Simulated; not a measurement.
## Sr4Ta2O9, one structure, two calculations

Cell: a computed structure from the Materials Project (it need not be an observed phase), taken as it stands.

Space group P-3c1 (No. 165); a = 5.9461, c = 15.3865 Å, γ = 120.00°.

```csv
site,Wyckoff,site symmetry,x,y,z
Sr1,4d,3..,0.3333,0.6667,0.5278
Sr2,4d,3..,0.3333,0.6667,0.8011
Ta,4c,3..,0.0000,0.0000,0.6495
O13,6f,.2.,0.0000,0.7516,0.2500
O14,12g,1,0.0399,0.7306,0.9071
```

One atom of each set is listed.

First run. Computed with an electronic-structure code: DFT, PBE, plane waves and PAW, scalar-relativistic, 420 eV cutoff, Γ-centred 5×5×2 k-points, Fermi–Dirac smearing 0.02 eV.

```
site  V_zz (10²¹ V/m²)     η
 Sr1              3.32  0.00
 Sr2              8.08  0.00
  Ta              8.16  0.00
 O13             -3.70  0.29
 O14             -1.67  0.31
```

Second run. The same atoms and settings, except that the functional is r2SCAN and the cutoff is 500 eV.

Q: Given the first result, estimate the second.

A: 

| site | V_zz | η | change of V_zz |
| --- | --- | --- | --- |
| Sr1 | 3.41 | 0.00 | +0.09 |
| Sr2 | 8.38 | 0.00 | +0.30 |
| Ta | 8.18 | 0.00 | +0.02 |
| O13 | -3.91 | 0.35 | -0.21 |
| O14 | -1.73 | 0.36 | -0.06 |

The largest change of V_zz is on Sr2, from 8.08 to 8.38. In per cent, |V_zz| changes by +3 to +4 on Sr, 0 on Ta, +3 to +6 on O (all sites that start above 0.5).

Without spin–orbit coupling the gradients at and beside Ta can be off by some per cent, at some sites by more. With these PAW files V_zz is typically within 2 to 3 % of all-electron values, but misses above 10 % occur on Ta.
For the second run: The largest force is 0.4 eV/Å, so the atoms aren't at the calculated equilibrium and relaxing them would move these values.

Run times: of two timed runs behind this (inputs of 30 atoms), the shorter took 52 s of wall time and the longer 79 s, on one thread of Intel Xeon Platinum 8488C (Sapphire Rapids). Launch command: `dft run input.yaml --threads 1 --pin off --max-ram 2560MiB --backend cpu --events-out ev --progress --plain --runs-dir out`. The hosts were shared with other jobs. The program was a development build.
